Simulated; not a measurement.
Ga2S3, one structure, two calculations

Cell: a structure deposited in the COD, ions relaxed with PBE at fixed cell.

Space group Cc (No. 9); a = 11.1070, b = 6.3950, c = 7.0210 Å, β = 121.17°.

| site | Wyckoff | site symmetry | x | y | z |
| --- | --- | --- | --- | --- | --- |
| Ga1 | 4a | 1 | 0.5415 | 0.9028 | 0.1242 |
| Ga3 | 4a | 1 | 0.2001 | 0.9322 | 0.1158 |
| S5 | 4a | 1 | 0.4923 | 0.5843 | 0.9804 |
| S7 | 4a | 1 | 0.3385 | 0.9012 | 0.5026 |
| S9 | 4a | 1 | 0.6770 | 0.0818 | 0.0098 |

One atom of each set is listed; the run and its k-mesh use a cell of 10 atoms with edges of 6.41, 6.41, 7.02 Å.

First run. Level of theory: DFT, PBE, plane waves and PAW, scalar-relativistic, 420 eV cutoff, Γ-centred 8×8×7 k-points, Fermi–Dirac smearing 0.02 eV.

```
site  V_zz (10²¹ V/m²)     η
 Ga1             -5.40  0.33
 Ga3             -5.67  0.18
  S5            -15.42  0.49
  S7             -9.37  0.11
  S9             -9.57  0.04
```

Second run. The same atoms and settings, except that spin–orbit coupling is included (fully relativistic PAW files).

Q: Given the first result, estimate the second.

A: 

| site | V_zz | η | change of V_zz |
| --- | --- | --- | --- |
| Ga1 | -5.39 | 0.33 | +0.01 |
| Ga3 | -5.66 | 0.18 | +0.01 |
| S5 | -15.43 | 0.49 | -0.01 |
| S7 | -9.38 | 0.11 | -0.01 |
| S9 | -9.57 | 0.04 | 0.00 |

No V_zz moves by more than 0.01.

Run times: of two timed runs behind this (inputs of 10 atoms), the shorter took 95 s of wall time and the longer 8 min, on 4 threads of Intel Xeon Platinum 8488C (Sapphire Rapids). Launch command: `dft run input.yaml --threads 4 --pin off --max-ram 8192MiB --backend cpu --events-out ev --progress --plain --runs-dir out`. The hosts were shared, and the program was a development build.
